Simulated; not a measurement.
A plane-wave DFT run (scalar-relativistic PAW potentials unless the input names others): input and command.

```yaml
crystal:
  lattice:
    - [-3.4232037917, 3.4232037917, 4.1387818002]
    - [3.4232037917, -3.4232037917, 4.1387818002]
    - [3.4232037917, 3.4232037917, -4.1387818002]
  atoms:
    - { symbol: Ba, position: [0.0, 0.0, 0.0] }
    - { symbol: Ag, position: [0.75, 0.25, 0.5] }
    - { symbol: Ag, position: [0.25, 0.75, 0.5] }
    - { symbol: Ge, position: [0.5, 0.5, 0.0] }
    - { symbol: S, position: [0.5336412056, 0.5336412056, 0.3793115711] }
    - { symbol: S, position: [0.4663587944, 0.8456703654, 0.0] }
    - { symbol: S, position: [0.1543296346, 0.1543296346, 0.6206884289] }
    - { symbol: S, position: [0.8456703654, 0.4663587944, 0.0] }
basis:
  ecutwfc: 420
  ecutrho_ratio: 12
kpoints:
  mp_grid: { grid: [8, 8, 8] }
hamiltonian:
  xc: pbe
scf:
  occupations: { method: gaussian, width: 0.3 }
output:
  forces: true
  eigenvalues: true
  stress: true
```

```bash
dft run input.yaml --threads 1 --pin off --max-ram 2560MiB --backend cpu --events-out ev --progress --plain --runs-dir out
```

Abridged log:
```
Basis set: ecut = 420 eV, 3809 PW (Γ), exchange–correlation on 150×150×150 points (8 copies of the dense FFT grid, shifted against one another)
Bands: 52, of which v1, the nominal top of the filled ones, is band 43 counted from 1 (42 counted from 0)
Symmetry: 8 space group operations
k-points: 59 of 512 (time reversal used)
SCF iter   1: F=—  HF=-29040.163952 eV  |F-HF|=—  |Δ(HF+E_count)|=         —  Δρ=1.04e-3  dr2=1.34e-3  ethr=1.77e-3  ⟨swp⟩=7.5  Hψ=12362  notcnv=0
SCF iter   2: F=—  HF=-29040.165980 eV  |F-HF|=—  |Δ(HF+E_count)|=   2.03e-3  Δρ=6.21e-4  dr2=5.60e-4  ethr=1.56e-6  ⟨swp⟩=3.0  Hψ=6946  notcnv=0
SCF iter   3: F=—  HF=-29040.166496 eV  |F-HF|=—  |Δ(HF+E_count)|=   5.16e-4  Δρ=3.17e-4  dr2=1.62e-4  ethr=6.51e-7  ⟨swp⟩=2.6  Hψ=4978  notcnv=0
automatic band count: iteration 3 solves 51 bands in place of 52: the levels show a gap, and the empty bands left out lie too high to hold charge; the band table lists the bands solved (type scf.n_extra_bands for more)
SCF iter   4: F=—  HF=-29040.166696 eV  |F-HF|=—  |Δ(HF+E_count)|=   2.00e-4  Δρ=8.63e-5  dr2=1.87e-5  ethr=1.88e-7  ⟨swp⟩=2.0  Hψ=5194  notcnv=0
SCF iter   5: F=—  HF=-29040.166800 eV  |F-HF|=—  |Δ(HF+E_count)|=   1.04e-4  Δρ=3.49e-5  dr2=2.89e-6  ethr=2.17e-8  ⟨swp⟩=2.0  Hψ=5359  notcnv=0
SCF iter   6: F=—  HF=-29040.166800 eV  |F-HF|=—  |Δ(HF+E_count)|=   1.79e-7  Δρ=8.81e-6  dr2=3.86e-7  ethr=3.36e-9  ⟨swp⟩=2.0  Hψ=5087  notcnv=0
SCF iter   7: F=-29040.166800 eV  HF=-29040.166800 eV  |F-HF|=4.64e-8  |Δ(HF+E_count)|=   1.89e-8  Δρ=4.28e-6  dr2=7.25e-8  ethr=1.16e-10  ⟨swp⟩=9.8  Hψ=13476  notcnv=0
SCF 1 converged in 7 iterations: F = -29040.166800 eV  dr2 = 7.25e-8
SCF converged after 7 iterations
Free energy (F): -29040.166800 eV
Harris-Foulkes:  -29040.166800 eV  (|F-HF|=4.64e-8)
Internal energy: -29040.165996 eV  (E = F + TS)
E sigma→0 (E₀):  -29040.166398 eV
Entropy (-TS):   -0.000804 eV (-0.101 meV/atom)
Fermi energy:    8.433624 eV
--- Forces (eV/Å), atoms counted from 1 ---
  atom   1  Ba     0.00000000     0.00000000     0.00000000
  atom   2  Ag     0.00000000     0.00000000     0.00000000
  atom   3  Ag     0.00000000     0.00000000     0.00000000
  atom   4  Ge     0.00000000     0.00000000     0.00000000
  atom   5  S      0.00135198     0.00135198    -0.00257988
  atom   6  S      0.00135198    -0.00135198     0.00257988
  atom   7  S     -0.00135198    -0.00135198    -0.00257988
  atom   8  S     -0.00135198     0.00135198     0.00257988
--- Stress (GPa, compression-positive) ---
        0.001659       0.000000       0.000000
        0.000000       0.001659       0.000000
        0.000000       0.000000       0.015345
  P = ⅓ Tr σ = 0.0062 GPa (0.062 kbar)
```

Apart from outputs, empty bands and the relaxation, which only the reference makes, the input differs from a reference run on usual settings in basis.ecutrho_ratio: not typed → 12; scf.occupations.width: 0.02 → 0.3. The reference, at the same geometry, ended its own course with pressure 0.00 GPa, largest force 0.002 eV/Å, gap on the mesh 0.55 eV. This run converged in 7 SCF iterations with an energy at zero smearing 0.03 meV/atom above the reference's, pressure 0.01 GPa, largest force 0.003 eV/Å, gap on the mesh 0.55 eV. Its smearing width is looser than usual, yet energy, pressure and forces hardly moved.

The run took 58 s on 1 thread of Arm Neoverse V1, on a shared host, peak memory 0.97 GiB.